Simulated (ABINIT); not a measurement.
A run of ABINIT 10.8.3 (patched build) is set up as follows.

File run.abi:

```
# Pseudopotentials
pp_dirpath "./"
pseudos "Si_ONCV_PBE-1.2.upf, C_ONCV_PBE-1.2.upf"

# Structure
acell 3.0815713524 3.0815713524 3.0815713524 Angstrom
rprim
     0.0000000000     0.7071067812     0.7071067812
     0.7071067812     0.0000000000     0.7071067812
     0.7071067812     0.7071067812     0.0000000000
ntypat 2
znucl 14 6
natom 2
typat 1 2
xred
     0.0000000000     0.0000000000     0.0000000000
     0.7500000000     0.7500000000     0.7500000000

# Plane-wave basis
ecut 1115.666836 eV

# k points
kptopt 1
ngkpt 8 8 8
nshiftk 1
shiftk 0.0 0.0 0.0

# Exchange and correlation
ixc 11

# Bands and occupations
nband 8
occopt 3
tsmear 0.00183747

# SCF cycle
nstep 100
tolvrs 1.0e-10

# Output
iomode 3
prtwf 0
prtden 0
prteig 0
prtebands 0
```

Potentials or basis: SG15 NC PBE v1.2.

The run is started by

```sh
$ abinit run.abi > log 2>&1
```

Predict the pressure.

3.5 GPa.

Predict the band gap on the k mesh.

1.38 eV, indirect (least direct gap 4.53 eV).

**The experiment to reproduce.**

“Insight into the structural, elastic and electronic properties of a new orthorhombic 6O-SiC polytype”, 2020, pmc:7200658 quotes, for a bulk crystal of SiC: band gap 2.4 eV (indirect).

Against the measured gap of SiC, 2.4 eV (indirect; quoted in “Insight into the structural, elastic and electronic properties of a new orthorhombic 6O-SiC polytype”, 2020, pmc:7200658), the calculated 1.38 eV is off by -1.02 eV. The value is that of PBE on a finite k mesh, which can miss the band edges, without temperature or zero-point motion. Semilocal functionals fall short of measured gaps as a rule.

Time and hardware: the PBE single point behind this (2 atoms in its input) needed 11 s of wall time on one thread of Arm Neoverse V1. The host was shared, so the time is rough.
